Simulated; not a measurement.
## How the vibrations of FeSi$_{2}$ change with volume

Level of theory: DFT PBEsol, scalar-relativistic, plane waves, PAW. Settings: 420 eV plane-wave cutoff, Γ-centred 16×16×8 mesh, Fermi-Dirac smearing of 0.15 eV. No spin polarisation. Phonons by linear response, acoustic sum rule imposed.

Relaxed structure:
```
CELL_PARAMETERS angstrom
2.67938 0.00000 0.00000
0.00000 2.67938 0.00000
0.00000 0.00000 5.10477
ATOMIC_POSITIONS crystal
Fe 0.00000 0.00000 0.00000
Si 0.50000 0.50000 0.27161
Si 0.50000 0.50000 0.72839
```

In a metal, frequencies depend on the k mesh and the smearing, soft modes most. Spin polarisation was left out, and a magnetic state may lie lower.

Cells at 0.98 and 1.02 times the equilibrium volume were relaxed in shape and atoms as far as symmetry leaves them free; γ = −d ln ν / d ln V, modes matched by rank.

Q: Give the optical frequencies at Γ (cm⁻¹) at the three volumes and the mode Grüneisen parameters.

A:
```csv
0.98 V,V,1.02 V,γ,degeneracy
234,229,224,1.08,2
303,292,281,1.94,2
374,363,352,1.51,1
570,553,536,1.53,1
```

Q: What pressures hold the two strained cells, and what bulk modulus follows?

A: 4.06 GPa at 0.98 V and -3.63 GPa at 1.02 V, so B = −dP/d ln V ≈ 192 GPa.

Wall time of the runs, where recorded: PBEsol cell relaxation (3 atoms), 50 s; PBEsol fixed-volume relaxation (2 runs, 3 atoms), 57 to 73 s each; PBEsol phonon run (3 runs), 2.3 to 3.4 min each. They ran on one thread of Arm Neoverse N1 or Arm Neoverse V1. The times give a sense of scale, and aren't a controlled comparison. The hosts were shared, so the times are rough. The program was a development build.
